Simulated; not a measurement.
BiRh: experiment and calculation

**Measured values to compare with.**

From “The Binary Bi-Rh Phase Diagram: Stable and Metastable Phases”, 2017, pmc:6956871, for a powder of BiRh at 300 K: lattice constant a 4.087 ± 0.006 Å; lattice constant c 5.669 ± 0.008 Å.

The runs below are set against these values where they give the same quantity.

Computed with an electronic-structure code, DFT PBEsol, scalar-relativistic, plane waves, PAW.

Cutoff 420 eV; k points 12×12×8 on the computed 4-atom cell (Γ-centred); Gaussian smearing, width 0.10 eV; no spin polarisation.

Relaxed structure, symmetry kept:

```cif
data_structure
_symmetry_space_group_name_H-M 'P6_3/mmc'
_symmetry_Int_Tables_number 194
_cell_length_a 4.1109
_cell_length_b 4.1109
_cell_length_c 5.6361
_cell_angle_alpha 90.000
_cell_angle_beta 90.000
_cell_angle_gamma 120.000
_cell_volume 82.49
loop_
_atom_site_label
_atom_site_type_symbol
_atom_site_symmetry_multiplicity
_atom_site_Wyckoff_symbol
_atom_site_fract_x
_atom_site_fract_y
_atom_site_fract_z
_atom_site_occupancy
Bi1 Bi 2 c 0.33333 0.66667 0.25000 1
Rh1 Rh 2 a 0.00000 0.00000 0.00000 1
```

| Item | Value |
| --- | --- |
| Space group | P6_3/mmc (No. 194) |
| Volume per atom | 20.62 Å³ |
| Formation energy from the elements' standard states (uncorrected) | -0.167 eV/atom |
| Kohn–Sham band gap | none (metal) |
| Density of states at the Fermi level | 2.60 states/eV per cell |
| Löwdin character within 0.5 eV of the Fermi level | Rh 4d 54 %, Bi 6p 34 % |
| Bulk modulus | 132 GPa |
| Its pressure derivative | 5.1 |
| Bader charges (e) | Bi (2 in the cell) 0.50, Rh (2 in the cell) -0.50 |

Spin-orbit coupling is left out, which matters for the bands of heavy elements.

Measured lattice constant a of BiRh: 4.087 Å (300 K; powder; the paper above). This calculation gives 4.111 Å (+0.6 %). Measured lattice constant c of BiRh: 5.669 Å (300 K; powder; the paper above). This calculation gives 5.636 Å (-0.6 %). The calculation is for 0 K without zero-point motion.

Timing: 8 of the runs behind this needed 2 to 79 s of wall time each (median 57 s), on 1 to 4 threads of Arm Neoverse V1 (where recorded). Among them: PBEsol fixed-volume relaxation (4 runs), 50 to 64 s each on one thread; PBEsol cell relaxation, 72 s on one thread; PBEsol single point, 79 s on one thread. Launch command of the longest: `dft run input.yaml --threads 1 --pin off --max-ram 2560MiB --backend cpu --events-out ev --progress --plain --runs-dir out`. This isn't a like-for-like benchmark. Some hosts were shared, and the program was a development build.
